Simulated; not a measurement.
## BaH₄Br₂O₂: a ladder of calculations

Cell of run 1: a Materials Project structure (computed, not necessarily an observed phase), atoms as given.

```cif
data_BaH4Br2O2
_symmetry_space_group_name_H-M 'C2/c'
_symmetry_Int_Tables_number 15
_cell_length_a 10.5792
_cell_length_b 7.2684
_cell_length_c 8.4920
_cell_angle_alpha 90.000
_cell_angle_beta 113.624
_cell_angle_gamma 90.000
loop_
_atom_site_label
_atom_site_type_symbol
_atom_site_symmetry_multiplicity
_atom_site_Wyckoff_symbol
_atom_site_fract_x
_atom_site_fract_y
_atom_site_fract_z
Ba Ba 4 e 0.5000 0.6009 0.2500
H3 H 8 f 0.4101 0.1841 0.0453
H7 H 8 f 0.5714 0.1860 0.1280
Br Br 8 f 0.2840 0.9729 0.1511
O O 8 f 0.4907 0.2608 0.0573
```

One atom of each set is listed; the run and its k-mesh use a cell of 18 atoms with edges of 6.42, 6.42, 8.49 Å.

All runs are DFT with the program (plane waves and PAW, scalar-relativistic unless spin–orbit coupling is named, Γ-centred meshes, Fermi–Dirac smearing where given) in this cell.

Run 1: PBE, atoms as given; 420 eV, 4×4×3 k-points, smearing 0.02 eV.
Run 2: r2SCAN, atoms as given; 500 eV, 4×4×3 k-points, smearing 0.02 eV.
Run 3: PBE with spin–orbit coupling, atoms as given; 420 eV, 4×4×3 k-points, smearing 0.02 eV.

```csv
run,Ba V_zz (η),Br V_zz (η),O V_zz (η)
1,8.12 (0.65),-1.24 (0.23),-13.49 (0.82)
2,?,?,?
3,8.13 (0.65),-1.24 (0.23),-13.49 (0.82)
```

V_zz in 10²¹ V/m²; 3 of the 5 sets of like atoms are followed.

Problem. Estimate the row of run 2.

Solution. Ba: 8.22 (0.66); Br: -0.97 (0.58); O: -13.93 (0.81). It lies nearest to run 1, from whose tensors on these sites it differs by 0.45 at most (largest principal value of the difference, on Br). Taken one at a time, the functional (r2SCAN with its higher cutoff) moves the tensors on these sites by up to 0.45 (largest principal value of the change, on Br), spin–orbit coupling by 0.01.

In run 2 the atoms aren't at the calculated equilibrium (largest force 0.60 eV/Å).

Timing: 3 timed runs behind this (inputs of 18 atoms) took 30 s to 4.5 min of wall time each, on one thread of Arm Neoverse V1. Launch command: `dft run input.yaml --threads 1 --pin off --max-ram 2560MiB --backend cpu --events-out ev --progress --plain --runs-dir out`. The hosts were shared with other jobs. The program was a development build.
